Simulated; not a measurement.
Computed with DFT PBE, scalar-relativistic, plane waves, PAW. Settings: cutoff 420 eV, Γ-centred meshes spaced at most about 0.3 Å⁻¹, and about 0.25 Å⁻¹ or finer for metals (2π included), Gaussian smearing. Spin is collinear in cells that carry moments; the others ran without spin or lost their moments.

These are static total energies at zero pressure.

Two forms of WCl4 were relaxed alike.

A. (parallel moments up to 1.4 μB)

```yaml
crystal:
  lattice:
    - [4.24572, 0.00000, 0.00000]
    - [0.00000, 4.24572, 0.00000]
    - [0.00000, 0.00000, 7.30945]
  atoms:
    - { symbol: W, position: [0.00000, 0.00000, 0.00000] }
    - { symbol: Cl, position: [0.50000, 0.00000, 0.19854] }
    - { symbol: Cl, position: [0.00000, 0.50000, 0.80146] }
    - { symbol: Cl, position: [0.50000, 0.00000, 0.80146] }
    - { symbol: Cl, position: [0.00000, 0.50000, 0.19854] }
```

B. (no moments)

```yaml
crystal:
  lattice:
    - [4.72737, 0.00000, 0.00000]
    - [0.00000, 4.72737, 0.00000]
    - [0.00000, 0.00000, 4.72737]
  atoms:
    - { symbol: W, position: [0.50000, 0.50000, 0.50000] }
    - { symbol: Cl, position: [0.00000, 0.50000, 0.50000] }
    - { symbol: Cl, position: [0.50000, 0.00000, 0.50000] }
    - { symbol: Cl, position: [0.50000, 0.50000, 0.00000] }
    - { symbol: Cl, position: [0.00000, 0.00000, 0.00000] }
```

Question: Which would you expect to be lower, and how large is the difference?

Answer: A is lower, by 230 meV/atom. A has space group P4/mmm (No. 123), 26.4 Å³/atom and a gap of 0.21 eV on its mesh; B has space group Pm-3m (No. 221), 21.1 Å³/atom and no gap. Counting Cl atoms around W (those within 1.25 times the shortest such distance or 1.15 times the sum of covalent radii), A has W 8 and B has W 6. Their magnetic states differ too, which can make part of the margin. In A, W is surrounded by 8 Cl at 2.57 Å; Cl is surrounded by 2 W at 2.57 Å and 5 Cl at 2.90–3.00 Å. In B, W has 6 Cl at 2.36 Å; around Cl on a site of symmetry 4/mmm lie 2 W at 2.36 Å and 12 Cl at 3.34 Å; Cl on a site of symmetry m-3m has 12 Cl at 3.34 Å (long contacts). Both come from invented guesses. The lowest form computed isn't among them: it has space group C2/m (No. 12), 29.5 Å³/atom, is reached from a Materials Project cell and lies 0.47 eV/atom below the best shown.

No dispersion correction is applied, so the spacing and binding between layers, chains or molecules are poorly described (P4/mmm), and this can change margins and order among such cells. Spin–orbit coupling, which can matter for W, is left out. Kohn–Sham gaps at this level usually fall short of measured ones. Another magnetic order may lie lower. Cells relaxed within their symmetry can be saddle points. Some types were kept out of the candidates beforehand, so the set may lack a known form.

The preference for A probably comes mainly from how chlorine is bound. In A every Cl bridges two W atoms, whereas in B a quarter of the Cl sits in a cage of other Cl, with no W within bonding distance. That site lacks both W–Cl covalency and close cation attraction, and the short W–Cl bonds of the octahedra don't make up for it. B is also the denser form, so efficient packing doesn't decide the order here, though compression should favour B.

The moment and small gap in A are compatible with two parallel d electrons in the lower e-like pair of a nearly cubic ligand field, the moment being reduced by covalency.

Neither form resembles known WCl4, in which edge-sharing octahedra form chains with paired W atoms. In both cells the W atoms are too far apart for such metal–metal bonding, which probably contributes to their height above the C2/m form. The comparison therefore ranks two unfavourable bonding patterns and doesn't support local magnetism as a ground-state property of WCl4.
